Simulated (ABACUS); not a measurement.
The system is CSO.

```
S O C
1.0
     3.29399    1.90179    2.02352
    -3.29399    1.90179    2.02352
     0.00000   -3.80357    2.02352
S O C
1 1 1
Direct
  0.54100 0.54100 0.54100
  0.99149 0.99149 0.99149
  0.79770 0.79770 0.79770
```

The cell comes from a database or a generator and needn't be the stable form of this composition.

```yaml
Program: ABACUS 3.10.1
Task: single point
Functional: PBE
Potentials_or_basis: PseudoDojo NC SR 0.4.1 PBE standard
Cutoff: 1143 eV
Density_cutoff: 4572 eV
Basis: plane waves
k_mesh: 7 × 7 × 7
Occupations: fermi-dirac, width 0.05 eV
Spin: no spin polarisation
```

On this cell: pressure -0.2 GPa; largest force 1.087 eV/Å; band gap on the k mesh 4.92 eV, indirect (least direct gap 5.05 eV).

The same run follows on a disturbed copy (atoms moved at random, drawn with an rms of 0.05 Å):

```
CELL_PARAMETERS angstrom
3.29399 1.90179 2.02352
-3.29399 1.90179 2.02352
0.00000 -3.80357 2.02352
ATOMIC_POSITIONS crystal
S 0.53721 0.54183 0.53875
O 0.98830 0.99803 0.99781
C 0.80369 0.80745 0.79619
```

Q: What does the disturbed cell give?

A: The energy moves by +9.3 meV/atom; pressure -1.6 GPa; largest force 1.394 eV/Å; band gap on the k mesh 4.68 eV, indirect (least direct gap 4.81 eV).

Forces on the atoms (eV/Å):
```
S    0.043  0.181  1.382
O    0.064  0.221 -0.378
C   -0.107 -0.403 -1.004
```

Stress tensor (GPa, compression positive):
```
 0.28 -0.01  0.01
-0.01  0.25 -0.05
 0.01 -0.05 -5.33
```

Caveats: an odd mesh through Γ misses points on the zone boundary, where band edges often lie; forces of over 1 eV/Å show positions far from the minimum, so gaps and moduli don't describe the material at rest (some runs).

Cost: of two timed runs behind this (PBE single point; inputs of 3 atoms), the shorter needed 7.2 s of wall time and the longer 25 s, on 4 MPI ranks of AMD EPYC 9R45 (Zen 5). Launch command: `OMP_NUM_THREADS=1 mpirun -np 4 abacus > log`. The hosts were shared with other jobs, which can slow a run.
